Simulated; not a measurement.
Ga on an Al site in Al2O3, calculated

All numbers are calculated (PBEsol, no spin polarisation, no spin-orbit coupling; PAW set soft_2, 420 eV, k-mesh 2×2×2 shifted by half a step), not measured.

The relaxed host crystal (Kohn–Sham gap 6.03 eV):

```
Al O
1.0
     2.38693    1.37810    4.33829
    -2.38693    1.37810    4.33829
     0.00000   -2.75619    4.33829
Al O
4 6
Cartesian
  0.0000 0.0000 1.9252
  0.0000 0.0000 4.5823
  0.0000 0.0000 8.4326
  0.0000 0.0000 11.0897
  0.9268 1.3781 7.5920
  -0.7301 1.4917 5.4229
  0.7301 -1.4917 7.5920
  -1.6569 0.1136 7.5920
  1.6569 -0.1136 5.4229
  -0.9268 -1.3781 5.4229
```

Supercell of 40 atoms, rows of the matrix [[-1,1,1],[1,-1,1],[1,1,-1]] times the cell vectors; Ga on an Al site at (0.148, 0.148, 0.148) in fractions of the cell above. Atoms are relaxed at the host's cell.

Distances from the Ga atom (Å), by shell of the perfect crystal:

| shell | perfect crystal | relaxed, charge 0 |
| --- | --- | --- |
| 3 O | 1.86 | 1.90 |
| 3 O | 1.97 | 2.05 |
| 1 Al | 2.66 | 2.71 |
| 3 Al | 2.80 | 2.82 |

```csv
charge,gap of the cell on the mesh (eV),carriers
0,6.68,none in the bands
```

On this mesh the host's own supercell has a gap of 7.12 eV.

Formation energy of the neutral defect: 3.06 eV, taking atoms from and to the elements' standard states (no corrections for gases), so it belongs to those chemical potentials alone.

Caveats: semilocal functionals make gaps too small, which shifts levels too; small supercell, so energies and levels can be off by tenths of an eV; the atoms kept the symmetry of the start, so a distorted state could lie lower.

Timing: 4 of the runs behind this (inputs of 10 to 40 atoms) needed 1.6 to 12 s of wall time each, on 8 threads of Arm Neoverse V2. Of these: PBEsol single point (40 atoms), 1.6 s; PBEsol cell relaxation (10 atoms), 6.6 s; PBEsol relaxation (40 atoms), 12 s. Launch command: `dft run input.yaml --threads 8 --pin off --max-ram 16384MiB --backend cpu --events-out ev --progress --plain --runs-dir out`. Each time covers all that its run computed. The machines were shared with other jobs. The program was a development build.
